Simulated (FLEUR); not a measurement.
# TiPd: equation of state with r2SCAN

Crystal: TiPd.

```
CELL_PARAMETERS angstrom
2.81471 0.00000 0.00000
0.00000 2.81471 0.00000
0.00000 0.00000 3.86576
ATOMIC_POSITIONS crystal
Pd 0.50000 0.50000 0.50000
Ti 0.00000 0.00000 0.00000
```

The cell comes from a database or a generator and needn't be the stable form of this composition.

| Item | Value |
| --- | --- |
| Program | FLEUR MaX-R8.1 (later development tree) |
| Task | equation of state |
| Functional | r2SCAN |
| Potentials or basis | all-electron |
| Basis | FLAPW |
| Kmax | 4.54 1/bohr |
| k mesh | 9 × 9 × 7 |
| Occupations | fermi-dirac, width 0.05 eV |
| Spin | no spin polarisation |

The equilibrium volume is 15.30 Å³/atom and the bulk modulus at fixed shape and positions is 170 GPa.

Energy against volume, from the lowest point:
| volume (Å³/atom) | energy (meV/atom) |
| --- | --- |
| 14.395 | 31.52 |
| 14.701 | 13.20 |
| 15.313 | 0.00 |
| 15.926 | 12.72 |
| 16.232 | 27.15 |

Caveat: the meta-GGA is that of a development version, with a GGA for the radial functions and cores and without core tails; the cell was scaled at fixed shape and fractional positions, which overstates the stiffness of a crystal with free parameters, most of all of layers and chains.
